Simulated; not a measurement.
Runs of the program on MnPt. It takes space group P4/mmm (No. 123, tetragonal). The conventional cell has a = 2.830 Å, b = 2.830 Å, c = 3.660 Å, α = 90.00°, β = 90.00°, γ = 90.00°. Around Pt (site symmetry 4/mmm) lie 8 Mn at 2.71 Å and 4 Pt at 2.83 Å. Around Mn (site symmetry 4/mmm) lie 8 Pt at 2.71 Å and 4 Mn at 2.83 Å.

| cell | pressure (GPa) | moment (μB) |
| --- | --- | --- |
| relaxed | 0.0 | 4.35 |
| relaxed to 20 GPa | 20.0 | (b) |
| relaxed to 5 GPa | 5.0 | (a) |
| relaxed to 10 GPa | 10.0 | 3.89 |
| relaxed to 30 GPa | 30.0 | 1.88 |

Alike in all rows: task relaxation of cell and atoms; level PBEsol; potentials or basis all-electron LAPW, scalar-relativistic; spin collinear, ferromagnetic start; k mesh 9 × 9 × 7; smearing fermi-dirac 0.05 eV; basis error allowed 0.001 eV/atom.

Problem. Fill in the values left out.

Solution. (a) 4.26; (b) 2.09.

The runs don't all hold the same shells in valence.

Cost: 5 timed runs behind this (PBEsol cell relaxation; inputs of 2 atoms) took 1.9 to 3.4 min of wall time each (median 2.8 min), on 2 threads of Intel Xeon Platinum 8375C (Ice Lake). The hosts were shared, and the program was a development build.
